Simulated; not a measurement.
## Epitaxial strain in SrTl: moduli and critical thickness

Level of theory: DFT r2SCAN, scalar-relativistic, plane waves, PAW. (500 eV cutoff, 10×10×10 k-mesh, Gaussian smearing of 0.10 eV, no spin polarisation)

Starting point, cell and atoms relaxed:

```
Sr Tl
1.0
     4.06737    0.00000    0.00000
     0.00000    4.06737    0.00000
     0.00000    0.00000    4.06737
Sr Tl
1 1
Direct
  0.00000 0.00000 0.00000
  0.50000 0.50000 0.50000
```

The a-b plane is strained alike in both directions, as on a substrate, while c and the atoms relax within the symmetry that the strain leaves. Stress is positive in compression; energies are free energies at the smearing used, per atom. In a metal the modulus and the response of c depend on the k mesh and the smearing, and in simple metals such as Al they can be off by tens of per cent.

Spin–orbit coupling is left out, which can shift energies with elements as heavy as these.

```
strain (%) c (Å)  σ in plane (GPa)  ΔE (meV/atom)
      -3.0  4.2005              1.32          10.00
      -2.0  4.1379              1.09           4.83
      -1.0  4.0983              0.59           1.25
      +0.0  4.0674              0.01           0.00
      +1.0  4.0398             -0.56           1.18
      +2.0  4.0059             -1.03           4.57
      +3.0  3.9638             -1.40           9.68
```

**Question.** Get the biaxial modulus twice, from the stresses and from the energies of the innermost pair.

**Answer.** From stress: M = −Δσ/Δε = (0.59 − (-0.56)) / 0.020 = 57 GPa. Two in-plane directions each store σε/2, so the energy density is Mε²: M = (mean ΔE)/(V ε²) = 1.22 meV / (33.644 Å³ × 0.010²) × 0.16022 GPa Å³/meV = 58 GPa. The two agree.

**Question.** How well does Mε², with M from the stresses, predict the outermost points?

**Answer.** 10.8 meV predicted against 10.0 computed at -3.0 %; 10.8 meV predicted against 9.7 computed at +3.0 %. The departures hold terms beyond second order and the noise of the energies.

**Question.** How does c respond, and up to what thickness can a film with 1 % or 2 % misfit stay coherent on a thick substrate?

**Answer.** c answers with ε_c = −0.72 ε. In an isotropic solid that ratio is 2ν/(1 − ν), so ν = r/(2 + r) = 0.26. A film of thickness h stores Mε²h per area, 5.7 mJ/m² per nm at 1 %. The Matthews–Blakeslee balance for pure edge misfit dislocations, h = b/(8πf(1 + ν)) × (ln(h/b) + 1), with b taken as the in-plane vector a = 4.07 Å, solved by iteration, gives 4.3 nm at f = 1 % and 1.5 nm at 2 %. This is an isotropic estimate in which the moduli cancel; the real Burgers vector, glide system, anisotropy and slow kinetics can shift it by a factor of a few, mostly upward.

Wall time of the runs with 2 atoms in the input, where recorded: r2SCAN single point, 9.5 s; r2SCAN cell relaxation (6 runs), 63 to 79 s each. They ran on one thread (processor not recorded). Launch command: `dft run input.yaml --threads 1 --pin off --max-ram 1331MiB --backend cpu --events-out ev --progress --plain --runs-dir out`. Each time covers all that its run computed. The program was a development build.
